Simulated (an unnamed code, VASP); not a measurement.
**Two plane-wave programs on CsBr**

File INCAR:

```
ALGO     = Normal         # electronic algorithm
EDIFF    = 1E-6           # SCF threshold, eV
ENCUT    = 520            # plane-wave cutoff, eV
GGA      = CA             # functional
ISIF     = 2              # what is computed and relaxed
ISMEAR   = 0              # smearing method
LASPH    = T              # aspherical terms in the spheres
LCHARG   = F              # write CHGCAR
LREAL    = F              # projectors in reciprocal space
LWAVE    = F              # write WAVECAR
NBANDS   = 15             # bands
NELM     = 100            # most SCF steps
PREC     = Accurate       # precision mode
SIGMA    = 0.05           # smearing width, eV
```

KPOINTS

```
k-points
0
Gamma
  6 6 6
```

The input POSCAR:

```
CsBr
1.0
    4.3395750000      0.0000000000      0.0000000000
    0.0000000000      4.2324250000      0.0000000000
    0.0000000000      0.0000000000      4.2860000000
Cs Br
1 1
Direct
    0.0000000000      0.0000000000      0.0000000000
    0.5000000000      0.5000000000      0.5000000000
```

Input for the unnamed code:

```yaml
crystal:
  lattice:
    - [4.339575, 0.0, 0.0]
    - [0.0, 4.232425, 0.0]
    - [0.0, 0.0, 4.286]
  atoms:
    - { symbol: Cs, position: [0.0, 0.0, 0.0] }
    - { symbol: Br, position: [0.5, 0.5, 0.5] }
basis:
  ecutwfc: 420
kpoints:
  mp_grid: { grid: [6, 6, 6] }
hamiltonian:
  xc: lda
scf:
  occupations: { method: gaussian, width: 0.05 }
output:
  forces: true
  stress: true
  eigenvalues: true
```

Change from the starting cell: strain +0.0125 x Voigt [1, -1, 0, 0, 0, 0], atoms carried along.

Alike in both runs: task single point; functional LDA; k mesh 6 × 6 × 6; occupations gaussian, width 0.05 eV; no spin polarisation.

|  | VASP | unnamed code |
| --- | --- | --- |
| version | VASP 6.6.1 | unnamed code |
| potentials or method | VASP PAW LDA potentials, release 64 (Cs_sv, Br) | scalar-relativistic, plane waves, PAW |
| plane-wave cutoff (eV) | 520 | 420 |
| valence electrons in the cell | 16 | 16 |

|  | VASP | unnamed code | unnamed code less VASP |
| --- | --- | --- | --- |
| gap on the k mesh at the Fermi level (eV) | 4.09 | 4.08 | -0.009 |
| least direct gap on the mesh (eV) | 4.09 | 4.08 | -0.009 |
| pressure (GPa) | -1.6 | -1.7 | -0.06 |
| largest component of the traceless stress (GPa) | 0.28 | 0.28 | 0.000 |

Caveats: spin-orbit coupling is left out, which moves the levels of the heavy elements.
